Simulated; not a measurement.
# Levels of theory for PbCO3 (Pnma)

All numbers come from an electronic-structure code. Calculated for a static, non-magnetic cell.

The cell is PbCO3 (Pnma) from a database of computed structures; cell and atoms were relaxed with r2SCAN+rVV10. It is orthorhombic, Pnma (No. 62); conventional cell a = 5.989 Å, b = 5.174 Å, c = 8.514 Å, 13.19 Å³ an atom. Pb is surrounded by 9 O at 2.59–2.75 Å; C is surrounded by 3 O at 1.29 Å; O is surrounded by 1 C at 1.29 Å and 3 Pb at 2.65–2.69 Å; O is surrounded by 1 C at 1.29 Å and 3 Pb at 2.59–2.75 Å.

```cif
data_structure
_symmetry_space_group_name_H-M 'Pnma'
_symmetry_Int_Tables_number 62
_cell_length_a 5.9888
_cell_length_b 5.1737
_cell_length_c 8.5135
_cell_angle_alpha 90.000
_cell_angle_beta 90.000
_cell_angle_gamma 90.000
_cell_volume 263.79
loop_
_atom_site_label
_atom_site_type_symbol
_atom_site_symmetry_multiplicity
_atom_site_Wyckoff_symbol
_atom_site_fract_x
_atom_site_fract_y
_atom_site_fract_z
_atom_site_occupancy
Pb1 Pb 4 c 0.25515 0.25000 0.41693 1
C1 C 4 c 0.40824 0.25000 0.75999 1
O1 O 8 d 0.90638 0.03447 0.81606 1
O2 O 4 c 0.10092 0.75000 0.41115 1
```

Band edges at fixed r2SCAN+rVV10 geometry:
```
  level  k mesh  gap (eV)      kind           edges  least direct gap (eV)
    PBE   4×6×4      3.27  indirect  Y–Γ (0.50) → Γ                   3.34
PBE+SOC   4×6×4      3.04  indirect  Y–Γ (0.51) → Γ                   3.12
 r2SCAN   4×6×4      3.69  indirect  Y–Γ (0.51) → Γ                   3.76
  HSE06   4×4×2      4.49  indirect  Y–Γ (0.50) → Γ                   4.57
   PBE0   4×4×2      5.21  indirect  Y–Γ (0.50) → Γ                   5.29
```
PBE: smearing of 0.02 eV; the others have fixed occupations.
Wave cutoffs: 420 eV, 500 eV (r2SCAN).
Points off the special ones are mesh points or PBE's searched band edges, reused at the other levels.

The HSE06 gap is indirect, 4.49 eV (Y–Γ (0.50 of the way from Y) to Γ), below the direct gap of 4.57 eV at Γ. Spin-orbit coupling changes the PBE gap by -0.226 eV, to 3.04 eV.

r2SCAN covers 34 % of the step from PBE to HSE06. Spin-orbit coupling moves PBE's least or direct gap by up to 0.226 eV, so it has to be included where a tenth of an eV counts. Among these functionals the gap stays indirect.

r2SCAN (ground state on 4×4×4): ε∞: 3.19, 4.25 and 4.24 along x, y and z. Born charges, averaged over directions: Pb +3.52, C +2.12, O -1.89 to -1.85 e. The program notes that the ground state's band table doesn't vouch for all the bands that the response reads.

Only the levels marked +SOC include spin-orbit coupling.

The meshes of the hybrids are coarse, so their gaps aren't converged to the digits shown.

Time and hardware: 8 timed runs behind this (inputs of 20 atoms) took 14 s to 3.3 min of wall time each (median 74 s), on one NVIDIA H100 GPU, with 2 threads of AMD EPYC 7R13 (Zen 3). For example: r2SCAN single point, 17 s; PBE band structure, 30 s; r2SCAN+rVV10 relaxation, 80 s; HSE06 single point, 2.4 min; PBE0 single point, 3.3 min. This isn't a like-for-like benchmark. The hosts were shared with other jobs. The program was a development build.
